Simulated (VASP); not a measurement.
# HfB (Fm-3m) in VASP: a series of runs

The runs below take HfB through single point, relaxation of cell and atoms, atomic charges, with PBE, LDA, PBEsol.

Program: VASP 6.6.1. These are calculated values, not measurements. Logs are shortened: lines on timing, memory, paths and dates and some standing lists are left out, and cuts for length are marked.

### Step 1. The structure

It takes space group Fm-3m (No. 225, cubic). The conventional cell has a = 4.620 Å, b = 4.620 Å, c = 4.620 Å, α = 90.00°, β = 90.00°, γ = 90.00°. Hf (site symmetry m-3m) is surrounded by 6 B at 2.31 Å. B (site symmetry m-3m) has 6 Hf at 2.31 Å as nearest neighbours.

### Step 2. Single point, PBE

Input file INCAR:

```
SYSTEM = HfB
  PREC = Accurate
  ENCUT = 520
  EDIFF = 1E-7
  ISMEAR = 0
  SIGMA = 0.2
  LREAL = .FALSE.
  LASPH = .TRUE.
  NELM = 100
  ALGO = Normal
  ISIF = 2
  LWAVE = .FALSE.
  LCHARG = .FALSE.
  GGA = PE
  ADDGRID = .FALSE.
```

Input file KPOINTS:

```
Automatic mesh
0
G
  18 18 18
  0 0 0
```

Input file POSCAR:

```
HfB
1.0
    0.0000000000      2.3100000000      2.3100000000
    2.3100000000      0.0000000000      2.3100000000
    2.3100000000      2.3100000000      0.0000000000
Hf B
1 1
Direct
    0.5151560000      0.4972490000      0.5170180000
   -0.0078840000     -0.0130770000      0.0248910000
```

Potentials or basis: VASP PAW PBE potentials, release 64 (Hf_pv, B_s).

Launch:

```
cat potpaw_PBE.64/Hf_pv/POTCAR potpaw_PBE.64/B_s/POTCAR > POTCAR
mpirun -np 1 vasp_std > vasp.out
```

OUTCAR:

```text
SYSTEM = HfB
   PREC = Accurate
   ENCUT = 520
   EDIFF = 1E-7
   ISMEAR = 0
   LREAL = .FALSE.
   LASPH = .TRUE.
   NELM = 100
   ISIF = 2
   GGA = PE

 Found   2920 irreducible k-points:

 Following reciprocal coordinates:
            Coordinates               Weight
  0.000000  0.000000  0.000000      1.000000
  0.055556  0.000000  0.000000      2.000000
  0.000000  0.055556  0.000000      2.000000
  0.000000  0.000000  0.055556      2.000000
  0.055556  0.055556  0.055556      2.000000
  0.111111  0.000000  0.000000      2.000000
   k-points           NKPTS =   2920   k-points in BZ     NKDIM =   2920   number of bands    NBANDS=     10
   number of dos      NEDOS =    301   number of ions     NIONS =      2
   total plane-waves  NPLWV =  13824
   dimension x,y,z NGX =    24 NGY =   24 NGZ =   24
   dimension x,y,z NGXF=    48 NGYF=   48 NGZF=   48
   ions per type =               1   1
   NGX,Y,Z   is equivalent  to a cutoff of  12.21, 12.21, 12.21 a.u.
   NGXF,Y,Z  is equivalent  to a cutoff of  24.43, 24.43, 24.43 a.u.
 SYSTEM =  HfB
   PREC   = accura    normal or accurate (medium, high low for compatibility)
   ISTART =      0    job   : 0-new  1-cont  2-samecut
   ICHARG =      2    charge: 1-file 2-atom 10-const
   ISPIN  =      1    spin polarized calculation?
   LNONCOLLINEAR =      F non collinear calculations
   LSORBIT =      F    spin-orbit coupling
   LASPH  =      T    aspherical Exc in radial PAW
   ENCUT  =  520.0 eV  38.22 Ry    6.18 a.u.   6.07  6.07  6.07*2*pi/ulx,y,z
   NELM   =    100;   NELMIN=  2; NELMDL= -5     # of ELM steps
   EDIFF  = 0.1E-06   stopping-criterion for ELM
   LREAL  =      F    real-space projection
   EDIFFG = 0.1E-05   stopping-criterion for IOM
   NSW    =      0    number of steps for IOM
   IBRION =     -1    ionic relax: 0-MD 1-quasi-New 2-CG
   NFREE  =      0    steps in history (QN), initial steepest desc. (CG)
   ISIF   =      2    stress and relaxation
   ISYM   =      2    0-nonsym 1-usesym 2-fastsym
   POTIM  = 0.5000    time-step for ionic-motion
   TEBEG  =    0.0;   TEEND  =   0.0 temperature during run
   PSTRESS=    0.0 pullay stress
   NELECT =      13.0000    total number of electrons
   NUPDOWN=      -1.0000    fix difference up-down
   EMIN   =  10.00;   EMAX   =-10.00  energy-range for DOS
   EFERMI =   0.00;   METHOD = LEGACY
   ISMEAR =     0;   SIGMA  =   0.20  broadening in eV -4-tet -1-fermi 0-gaus
   EFERMI_NEDOS =   21; number of points for ismear=-14 and -15
   IALGO  =     38    algorithm
   IMIX   =      4    mixing-type and parameters
     AMIX     =   0.40;   BMIX     =  1.00
     AMIX_MAG =   1.60;   BMIX_MAG =  1.00
  volume/ion in A,a.u.               =      12.33        83.18
  Fermi-wavevector in a.u.,A,eV,Ry     =   1.322617  2.499383 23.800871  1.749315
  Thomas-Fermi vector in A             =   2.452285
   LORBIT       =      0    0 simple, 1 ext, 2 COOP (PROOUT), +10 PAW based schemes
   GGA     = PE    functional components
   LHFCALC =     F    Hartree Fock is set to
   AEXX    =    0.0000 exact exchange contribution
   IVDW    =     0    specifies the selected vdW correction
   LEPSILON=     F    determine dielectric tensor
   LRPA    =     F    only Hartree local field effects (RPA)
 non-spin polarized calculation
 Gauss-broadening in eV      SIGMA  =   0.20
  energy-cutoff  :      520.00
  volume of cell :       24.65
 maximum number of plane-waves:       680
   NGX = 13   NGY = 13   NGZ = 13

 number of electron      13.0000000 magnetization

 Free energy of the ion-electron system (eV)
  ---------------------------------------------------
  ext. energy  EPLUGINS =         0.00000000
  ---------------------------------------------------
  free energy    TOTEN  =       -17.11973757 eV

  energy without entropy =      -17.09959689  energy(sigma->0) =      -17.10966723

 E-fermi :   5.7445     XC(G=0): -12.2653

 val. band max:        5.7431737050   @ k =  -0.1667   0.1111  -0.1111
 cond. band min:       5.7452245572   @ k =  -0.1667   0.2222  -0.1667
 fundamental gap:      0.0020508522
 Fermi energy:         5.7445106604

 k-point     1 :       0.0000    0.0000    0.0000
  band No.  band energies     occupation
      1     -22.5783      2.00000
      2     -22.5716      2.00000
      3     -22.5699      2.00000
      4      -3.8399      2.00000
      5       7.7804      0.00000
      6       7.7935      0.00000
      7       7.9318      0.00000
      8       9.1561      0.00000
      9       9.6590      0.00000
     10       9.8556      0.00000

 k-point     2 :       0.0556    0.0000    0.0000
  band No.  band energies     occupation
      1     -22.5973      2.00000
      2     -22.5779      2.00000
      3     -22.5730      2.00000
      4      -3.7498      2.00000
      5       7.4495      0.00000
      6       7.7457      0.00000
      7       7.8857      0.00000
      8       8.7734      0.00000
      9       9.0392      0.00000
     10       9.9332      0.00000

 k-point     3 :       0.0000    0.0556    0.0000
  band No.  band energies     occupation
      1     -22.5980      2.00000
      2     -22.5772      2.00000
      3     -22.5731      2.00000
      4      -3.7497      2.00000
      5       7.4421      0.00000
      6       7.7517      0.00000
      7       7.8832      0.00000
      8       8.8464      0.00000
      9       9.0197      0.00000
     10       9.8424      0.00000

 k-point     4 :       0.0000    0.0000    0.0556
  band No.  band energies     occupation
      1     -22.5981      2.00000
      2     -22.5770      2.00000
      3     -22.5731      2.00000
      4      -3.7497      2.00000
      5       7.4416      0.00000
      6       7.7518      0.00000
      7       7.8827      0.00000
      8       8.8661      0.00000
      9       9.0046      0.00000
     10       9.8353      0.00000

 k-point     5 :       0.0556    0.0556    0.0556
  band No.  band energies     occupation
      1     -22.5972      2.00000
      2     -22.5780      2.00000
      3     -22.5731      2.00000
      4      -3.7498      2.00000
      5       7.4525      0.00000
      6       7.7435      0.00000
      7       7.8843      0.00000
      8       8.7715      0.00000
      9       9.0242      0.00000
     10       9.9656      0.00000

 k-point     6 :       0.1111    0.0000    0.0000
  band No.  band energies     occupation
      1     -22.6644      2.00000
      2     -22.5852      2.00000
      3     -22.5799      2.00000
      4      -3.4854      2.00000
      5       6.7491      0.00000
      6       7.3478      0.00000
      7       7.4339      0.00000
      8       8.6257      0.00000
      9       8.7462      0.00000
     10      10.2291      0.00000

 [... further k-points ...]

------------------------ aborting loop because EDIFF is reached ----------------------------------------

  FORCE on cell =-STRESS in cart. coord.  units (eV):
  Direction    XX          YY          ZZ          XY          YZ          ZX
  --------------------------------------------------------------------------------------
  -------------------------------------------------------------------------------------
  Total        4.6896929      4.7520408      4.9991024     -0.0043062     -0.0595651     -0.0096250
  in kB      304.7818141    308.8337892    324.8902504     -0.2798559     -3.8711183     -0.6255247
  external PRESSURE =     312.8352846 kB  Pullay stress =       0.0000000 kB

 VOLUME and BASIS-vectors are now :
 -----------------------------------------------------------------------------
  energy-cutoff  :      520.00
  volume of cell :       24.65
      direct lattice vectors                 reciprocal lattice vectors
     0.000000000  2.310000000  2.310000000    -0.216450216  0.216450216  0.216450216
     2.310000000  0.000000000  2.310000000     0.216450216 -0.216450216  0.216450216
     2.310000000  2.310000000  0.000000000     0.216450216  0.216450216 -0.216450216

 POSITION                                       TOTAL-FORCE (eV/Angst)
 -----------------------------------------------------------------------------------
      2.34296      2.38432      2.33866        -0.063969     -0.398044     -0.897686
      2.33729      2.34929      4.57158         0.063969      0.398044      0.897686
 -----------------------------------------------------------------------------------
    total drift:                                0.000032      0.000005      0.000010

  FREE ENERGIE OF THE ION-ELECTRON SYSTEM (eV)
  ---------------------------------------------------
  free  energy   TOTEN  =       -17.1197375664 eV

  energy  without entropy=      -17.0995968862  energy(sigma->0) =      -17.10966723
```

Run time: 3 min. Hardware: 1 thread of Intel Xeon 6975P-C (Granite Rapids), shared host; peak memory 0.92 GiB.

These settings aren't checked as converged: the numbers below hold their error.

What came out:

```yaml
Free_energy: -17.1197 eV
Pressure: 31.3 GPa
Largest_force: 0.984 eV/Å
Band_gap_on_the_k_mesh: none (metal or under the smearing width)
```

### Step 3. Relaxation of cell and atoms, LDA

Input file INCAR:

```
ALGO = Fast
EDIFF = 1E-6
EDIFFG = -0.01
ENCUT = 600
GGA = CA
IBRION = 2
ISIF = 3
ISMEAR = -1
LASPH = T
LCHARG = F
LREAL = F
LWAVE = F
NELM = 80
NSW = 60
PREC = Accurate
PSTRESS = 0
SIGMA = 0.05
```

Input file KPOINTS:

```
k-points
0
Gamma
  10 10 10
```

Input file POSCAR:

```
HfB
1.0
    0.0000000000      2.3100000000      2.3100000000
    2.3100000000      0.0000000000      2.3100000000
    2.3100000000      2.3100000000      0.0000000000
Hf B
1 1
Direct
    0.5000000000      0.5000000000      0.5000000000
    0.0000000000      0.0000000000      0.0000000000
```

Potentials or basis: VASP PAW LDA potentials, release 64 (Hf_pv, B).

Launch:

```
cat potpaw_LDA.64/Hf_pv/POTCAR potpaw_LDA.64/B/POTCAR > POTCAR
mpirun -np 1 vasp_std > vasp.out
```

Run time: 31 s. Hardware: 1 thread of Intel Xeon Platinum 8488C (Sapphire Rapids), shared host; peak memory 0.16 GiB.

Results (log left out):

```yaml
Free_energy: -19.0014 eV
Relaxed_volume: 13.46 Å³/atom
Relaxed_cell: a = 3.364 Å, b = 3.364 Å, c = 3.364 Å, α = 60.00°, β = 60.00°, γ = 60.00°
Space_group_after_relaxing_to_0.05_Å: Fm-3m (No. 225)
Energy_gained_by_relaxing: 64.6 meV/atom
Ionic_steps: 4
Pressure_after_relaxing: -0.1 GPa
Band_gap_on_the_k_mesh: none (metal or under the smearing width)
```

Step by step:
| step | energy change (eV) | largest force (eV/Å) | pressure (GPa) | volume (Å³) |
| --- | --- | --- | --- | --- |
| 1 | 0.0000 | 0.0000 | 19.72 | 24.65 |
| 2 | 0.0992 | 0.0000 | -18.54 | 30.47 |
| 3 | -0.1290 | 0.0000 | -0.45 | 26.98 |
| 4 | -0.1291 | 0.0000 | -0.08 | 26.92 |

Final structure:
```
Hf B
1.0
     0.00000    2.37875    2.37875
     2.37875    0.00000    2.37875
     2.37875    2.37875    0.00000
Hf B
1 1
Direct
  0.50000 0.50000 0.50000
  0.00000 0.00000 0.00000
```

Levels at points of the mesh, in eV from the Fermi level:
```
           k point  band 3  band 4  band 5  band 6  band 7  band 8  band 9  band 10
(0.00, 0.00, 0.00)  -28.59   -9.13    2.05    2.05    2.05    3.74    3.74     3.74
(0.50, 0.00, 0.00)  -28.65   -4.70   -4.13   -1.21   -1.21    5.86    5.86     6.78
(0.50, 0.50, 0.00)  -28.79   -6.35   -1.02   -0.90    2.15    2.15    5.64     7.06
```

The run has no spin-orbit coupling, so splittings on Hf are missing.

### Step 4. Atomic charges, PBEsol

Input file INCAR:

```
  PREC = Accurate
  ENCUT = 520
  EDIFF = 1E-6
  ISMEAR = 0
  SIGMA = 0.02
  LREAL = F
  LASPH = T
  NELM = 100
  ALGO = Fast
  ISIF = 2
  LWAVE = F
  LCHARG = F
  GGA = PS
  LORBIT = 11
```

Input file KPOINTS:

```
regular mesh
0
Gamma
  10 10 10
```

POSCAR is that of step 3.

Potentials or basis: VASP PAW PBE potentials, release 64 (Hf_pv, B).

Launch:

```
cat potpaw_PBE.64/Hf_pv/POTCAR potpaw_PBE.64/B/POTCAR > POTCAR
mpirun -np 1 vasp_std > vasp.out
```

Wall time 5.4 s (1 thread of AMD EPYC 9R45 (Zen 5), shared host); peak memory 0.11 GiB.

It converged, with:

- Free energy: -18.2004 eV
- Pressure: 24.1 GPa
- Band gap on the k mesh: none (metal or under the smearing width)
- Valence electrons inside the program's atomic spheres: Hf 8.92; B 1.93

Levels at points of the mesh, in eV from the Fermi level:
```tsv
k point	band 5	band 6	band 7	band 8	band 9	band 10
(0.00, 0.00, 0.00)	2.18	2.18	2.18	4.00	4.00	4.00
(0.50, 0.00, 0.00)	-3.98	-1.36	-1.36	6.53	6.53	7.59
(0.50, 0.50, 0.00)	-1.12	-0.88	2.41	2.41	6.26	7.91
```

Caveat: so large a pressure means that the cell lies far from this level's equilibrium, or that cutoff or potentials fall short; the potentials were made for another functional, which shifts forces and pressure.
